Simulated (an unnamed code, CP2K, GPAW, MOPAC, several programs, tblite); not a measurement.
# What cheap methods get right for Al2Se3

Aim: run Al2Se3 through methods of unlike cost and see what each gets, and at what price.

Method: no spin polarisation, static lattice; gaps from single points on the cell relaxed beforehand with r²SCAN, in MOPAC, tblite, CP2K, the unnamed code, GPAW (versions at each run).

**1. Starting point**

It takes space group Cc (No. 9, monoclinic). The conventional cell has a = 11.816 Å, b = 6.776 Å, c = 7.392 Å, α = 90.00°, β = 121.06°, γ = 90.00°. Al (site symmetry 1) is surrounded by 4 Se at 2.31 to 2.44 Å. Al (site symmetry 1) is surrounded by 4 Se at 2.32 to 2.45 Å. Se (site symmetry 1) has 3 Al at 2.43 to 2.45 Å in its first shell of neighbours. Se (site symmetry 1) is surrounded by 2 Al at 2.31 to 2.32 Å.

Coordinates:

```
Al Se
1.0
     5.90792   -3.38796    0.00528
     5.90792    3.38796    0.00528
    -3.81935    0.00000    6.32841
Al Se
4 6
Direct
  0.63807 0.44529 0.12904
  0.44529 0.63807 0.62904
  0.26649 0.13464 0.11702
  0.13464 0.26649 0.61702
  0.58585 0.75738 0.01327
  0.75738 0.58585 0.51327
  0.90988 0.08671 0.98891
  0.08671 0.90988 0.48891
  0.24853 0.42696 0.00176
  0.42696 0.24853 0.50176
```

**Question.** The methods are PM6, PM7, GFN1-xTB (tblite), GFN2-xTB (tblite), PBE/DZVP, PBE/SZV, coarse PBE, GLLB-SC, PBE, r2SCAN. What gap does r2SCAN give on this cell, and which other methods (full PBE left aside) come nearest to r2SCAN and farthest in gap, volume and bulk modulus?

| quantity | value |
| --- | --- |
| r2SCAN | gap 2.51 eV, 25.35 Å³/atom, B₀ 64 GPa |
| gap: nearest and farthest of the other methods | coarse PBE (-0.61 eV), PM6 (+3.32 eV) |
| volume: nearest and farthest of the other methods | coarse PBE (+2.8 %), PM7 (-4.3 %) |
| bulk modulus: nearest and farthest of the other methods | GFN1-xTB (tblite) (-1 %), PM7 (+62 %) |

Among the 8 methods compared for the gap (full PBE left aside), coarse PBE is nearest to r2SCAN and PM6 farthest. Among the 4 methods compared for the volume (full PBE left aside), coarse PBE is nearest to r2SCAN and PM7 farthest. Among the 4 methods compared for the bulk modulus (full PBE left aside), GFN1-xTB (tblite) is nearest to r2SCAN and PM7 farthest. A minimal basis or a coarse cutoff and mesh shifts results by its own error, so closeness to r2SCAN can be chance. Cluster runs see only the k-points that fold onto the zone centre, so their gaps can miss the band edges. GLLB-SC is compared with its derivative discontinuity added. No volume is given for PM6, GFN2-xTB (tblite), PBE/SZV, which can hide a larger miss. CPU times on this cell: r2SCAN (87 s). r2SCAN is a yardstick, not the truth: it usually gives gaps below the measured ones.

Hardware for the timed runs behind this: 1 to 2 threads of Arm Neoverse V2. The hosts were shared, and the unnamed code was a development build.
